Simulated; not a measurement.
Crystal: Al2O3.

```
Al O
1.0
     1.50084    0.86651    5.76671
    -1.50084    0.86651    5.76671
     0.00000   -1.73302    5.76671
Al O
2 3
Direct
  0.30674 0.30674 0.30674
  0.80706 0.80706 0.80706
  0.19349 0.19349 0.19349
  0.41788 0.41788 0.41788
  0.97183 0.97183 0.97183
```

Measurements of this composition are mostly on another form, of space group No. 167.

Base run:

| Property | Result |
| --- | --- |
| Program | unnamed code |
| Functional | PBE |
| Potentials or basis | PseudoDojo standard (PBE files) |
| Cutoff | 1143 eV |
| Density cutoff | 4572 eV |
| k mesh | 10 × 10 × 10 |
| Occupations | fermi-dirac, width 0.05 eV |
| Spin | no spin polarisation |

Its results: band gap on the k mesh 4.35 eV, direct; pressure 6.7 GPa; largest force 0.076 eV/Å.

Problem. The run is repeated on the same cell with these changes: potentials or basis from PseudoDojo standard (PBE files) to SSSP efficiency PAW; cutoff from 1143 eV to 680 eV; density cutoff from 4572 eV to 6803 eV. What comes out?

Solution. Band gap on the k mesh 4.30 eV, direct; pressure 8.5 GPa; largest force 0.081 eV/Å.

A k mesh can miss the band edges.

Timing: of two timed runs behind this (PBE single point; inputs of 5 atoms), the shorter took 10 s of wall time and the longer 12 s, on 2 threads of Arm Neoverse V2. The hosts were shared, so the times are rough. The program was a development build.
